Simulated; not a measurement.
**NaVSe2 under changes of volume**

One of the cells (20.758 Å³/atom); the others are scaled copies at fixed shape and fractional positions:

```
Se V Na
1.0
     1.88153    1.08630    6.77054
    -1.88153    1.08630    6.77054
     0.00000   -2.17260    6.77054
Se V Na
2 1 1
Direct
  0.73611 0.73611 0.73611
  0.26389 0.26389 0.26389
  0.00000 0.00000 0.00000
  0.50000 0.50000 0.50000
```

The cell comes from a database or a generator and needn't be the stable form of this composition.

* Program: an electronic-structure code
* Functional: PBE
* Potentials or basis: built-in PAW
* Cutoff: 420 eV (not typed: the program's choice for these potentials)
* k mesh: 8 × 8 × 8
* Occupations: fermi-dirac, width 0.05 eV
* Spin: collinear spin, ferromagnetic start
* Starting moments: [0.0, 0.0, 2.0, 0.0] μB

| volume (Å³/atom) | energy over the lowest point (meV/atom) | pressure (GPa) | largest force (eV/Å) |
| --- | --- | --- | --- |
| 19.512 | ? | ? | ? |
| 19.927 | 11.34 | 3.7 | 0.137 |
| 20.342 | 3.90 | 2.2 | 0.014 |
| 20.758 | 0.24 | 0.8 | 0.099 |
| 21.173 | 0.00 | -0.5 | 0.203 |
| 21.588 | 2.83 | -1.6 | 0.299 |
| 22.003 | 8.41 | -2.6 | 0.387 |

**Question.** What does the run at 19.512 Å³/atom give?

**Answer.** Energy over the lowest point 23.01 meV/atom; pressure 5.4 GPa; largest force 0.270 eV/Å.

Worked out: A Birch-Murnaghan fit of order 3 (a polynomial in V^(-2/3)) to the other rows has its minimum at 20.99 Å³/atom with B0 = V·E''(V) = 63 GPa and B' = 4.3 at fixed shape and positions, which overstates the stiffness. It gives 23.00 meV/atom at 19.512 Å³/atom, against the run's 23.01, and -dE/dV = 5.4 GPa, against 5.4.

Energies are extrapolated to zero smearing.

Timing: 7 timed runs behind this (PBE single point; inputs of 4 atoms) took 14 to 19 s of wall time each (median 16 s), on 2 threads of Arm Neoverse V1. Launch command: `dft run input.yaml --threads 2 --pin off --max-ram 5120MiB --backend cpu --events-out ev --progress --plain --runs-dir out`. The hosts were shared, and the program was a development build.
